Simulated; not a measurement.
**GeS: where the heat goes in a short trajectory**

Theory: DFT PBE, scalar-relativistic, plane waves, PAW. The runs took a 420 eV cutoff, a shifted (0.5, 0.5, 0.0 steps) 2×2×1 mesh and Fermi–Dirac smearing (0.026 eV). The mesh is coarse. No spin polarisation.

32 atoms start on the lattice sites below (V = 703.9 Å³, 1.00 times the source cell's; static pressure 0.66 GPa, largest force component 0.14 eV/Å) with velocities drawn for 300 K; Langevin thermostat aiming at the same temperature, fixed cell, 46 steps of 3 fs.

```
Ge S
1.0
     0.00000   -7.33566    4.45042
     0.00000    7.33566    4.45042
   -10.78051    0.00000    0.00000
Ge S
16 16
Direct
  0.75496 0.37996 0.87410
  0.00496 0.12996 0.87410
  0.50496 0.62996 0.87410
  0.25496 0.87996 0.87410
  0.99504 0.87004 0.12590
  0.24504 0.62004 0.12590
  0.74504 0.12004 0.12590
  0.49504 0.37004 0.12590
  0.87996 0.75496 0.62590
  0.12996 0.50496 0.62590
  0.62996 0.00496 0.62590
  0.37996 0.25496 0.62590
  0.87004 0.49504 0.37410
  0.12004 0.24504 0.37410
  0.62004 0.74504 0.37410
  0.37004 0.99504 0.37410
  0.93878 0.56378 0.15288
  0.18878 0.31378 0.15288
  0.68878 0.81378 0.15288
  0.43878 0.06378 0.15288
  0.81122 0.68622 0.84712
  0.06122 0.43622 0.84712
  0.56122 0.93622 0.84712
  0.31122 0.18622 0.84712
  0.56378 0.43878 0.34712
  0.81378 0.18878 0.34712
  0.31378 0.68878 0.34712
  0.06378 0.93878 0.34712
  0.18622 0.81122 0.65288
  0.43622 0.56122 0.65288
  0.93622 0.06122 0.65288
  0.68622 0.31122 0.65288
```

| t (fs) | T (K) | kinetic energy (meV/atom) | potential energy over the first frame (meV/atom) | P with the kinetic part (GPa) |
| --- | --- | --- | --- | --- |
| 0.0 | 291 | 37.6 | 0.0 | 0.84 |
| 9.0 | 252 | 32.6 | 2.9 | 0.91 |
| 18.0 | 199 | 25.8 | 8.9 | 1.00 |
| 27.0 | 181 | 23.4 | 14.5 | 0.99 |
| 36.0 | 180 | 23.2 | 19.2 | 1.16 |
| 45.0 | 198 | 25.6 | 22.6 | 1.31 |
| 54.0 | 238 | 30.7 | 24.4 | 1.42 |
| 63.0 | 195 | 25.2 | 26.5 | 1.52 |
| 72.0 | 227 | 29.3 | 28.0 | 1.63 |
| 81.0 | 241 | 31.1 | 28.1 | 1.60 |
| 90.0 | 220 | 28.5 | 29.7 | 1.58 |
| 99.0 | 238 | 30.7 | 28.4 | 1.53 |
| 108.0 | 264 | 34.1 | 26.1 | 1.40 |
| 117.0 | 306 | 39.5 | 25.6 | 1.38 |
| 126.0 | 300 | 38.7 | 29.8 | 1.45 |
| 135.0 | 292 | 37.8 | 35.7 | 1.61 |

T counts 3N degrees of freedom. Means over every step of the second half, not only the rows shown: T = 260 K, kinetic energy 33.6 meV/atom, potential energy 28.9 meV/atom, P = 1.52 GPa.

Problem. Does the potential energy follow equipartition for harmonic vibrations?

Solution. In a harmonic crystal each vibration holds as much potential as kinetic energy on average; T is counted on all 3N degrees of freedom here, and the thermostat also drives the centre of mass, which has no potential energy, so the share is (N − 1)/N of the kinetic energy, 32.5 meV/atom. The run has 28.9, a ratio of 0.89. That is near one, as for a crystal vibrating about its sites. So short a run gives a rough mean.

Problem. Split the rise of pressure into the kinetic part and the rest. Can a thermal Grüneisen parameter be estimated?

Solution. The program counts the kinetic part as N k_B T/V = 0.16 GPa. The pressure lies 0.86 GPa over the static one in all, so the forces add 0.70 GPa. For a harmonic mode with ω ∝ V^(−γ) and an amplitude that scales with the cell, the forces add (2γ − 2/3)U/V, which needs no equipartition; when U equals the kinetic energy K, this and the kinetic part 2K/(3V) sum to the Mie–Grüneisen γE_th/V. With U = N × 28.9 meV, γ = 1/3 + V ΔP_forces/(2U) = 1.99, for harmonic vibrations a mean over the modes weighted by their potential energy, for uniform scaling of the cell (in a layered or otherwise anisotropic crystal this differs from γ under hydrostatic pressure). Most solids fall between 1 and 3, and tetrahedral, framework and layered ones often lower; anharmonic motion and pressure swings in a cell of 32 atoms make this value uncertain by tenths or more.

Cost: 1 run of about 35 core-minutes (earlier runs that led there not counted), on Intel Xeon Processor @ 2.50GHz (Skylake/Cascade Lake) (shared hosts).

The early exchange is the expected dephasing of a crystal released from its lattice sites: the energy begins as motion and passes into stretched and bent bonds, so the temperature falls from 291 to 180 K while the potential energy climbs. The later rise of both together needs heat from the thermostat.

The slow modes of GeS, in which whole layers slide or beat against each other, have hardly completed a cycle by the end. They probably hold less than their share of potential energy, so a ratio of 0.89 doesn't establish equipartition mode by mode. The residual forces at the start may also lower it, since the reference frame then lies above the minimum.

Pressure broadly rises with potential energy, as anharmonic repulsion would have it, but the last row has the highest potential energy without the highest pressure. This suggests that it also matters which modes are excited. The Grüneisen value therefore probably leans towards the stiffer motions within the layers, and says little about expansion across the gaps between them.
